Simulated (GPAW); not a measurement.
Write an ASE script for GPAW 26.7.0 that does the following.

- Task: single point
- Functional: PBE
- Potentials or basis: GPAW PAW data sets (gpaw-data 1.2.1)
- Cutoff: 800 eV
- Basis: pw
- k mesh: 8 × 8 × 8
- Occupations: fermi-dirac, width 0.05 eV
- Spin: no spin polarisation
- Maxiter: 150

The structure of LuSb lies in POSCAR:

```
LuSb
1.0
    0.0000000000      3.0393308489      3.0393308489
    3.0393308489      0.0000000000      3.0393308489
    3.0393308489      3.0393308489      0.0000000000
Lu Sb
1 1
Direct
    0.0009820000     -0.0053230000      0.0055600000
    0.4921640000      0.5000520000      0.5093510000
```

The cell is a database's computed one.

The cell isn't the ideal one: atoms moved at random, drawn with an rms of 0.05 Å.

One way to write it, as run:

run.py

```python
from ase.dft.bandgap import bandgap
from ase.io import read, write
from ase.units import GPa
from gpaw import GPAW, PW

atoms = read('POSCAR')

calc = GPAW(mode=PW(800),
            xc='PBE',
            kpts={'size': (8, 8, 8), 'gamma': True},
            occupations={'name': 'fermi-dirac', 'width': 0.05},
            nbands=35,
            convergence={'density': 1e-05, 'energy': 1e-05},
            maxiter=150,
            txt='gpaw.txt')
atoms.calc = calc
energy = atoms.get_potential_energy()
forces = atoms.get_forces()
stress = atoms.get_stress()
calc.write('gs.gpw')
write('result.traj', atoms)
print(f'Energy: {energy:.6f} eV')
print('Forces (eV/A):')
print(forces.round(4))
print('Stress (GPa):', (stress / GPa).round(3))
print('Fermi level:', round(calc.get_fermi_level(), 4), 'eV')
print(f'Gap: {bandgap(calc)[0]:.4f} eV, direct: {bandgap(calc, direct=True)[0]:.4f} eV')
```

Potentials or basis: GPAW PAW data sets (gpaw-data 1.2.1), pw.

Command:

```bash
$ OMP_NUM_THREADS=1 python run.py
```

Results of the run:

```json
{"Pressure": "0.4 GPa", "Largest force": "0.168 eV/Å", "Band gap on the k mesh": "none (metal or under the smearing width)"}
```

Caveat: one-centre terms of the f shell are cut off.

Wall time 11 min on 1 thread of Arm Neoverse V1, on a shared host, peak memory 0.81 GiB.
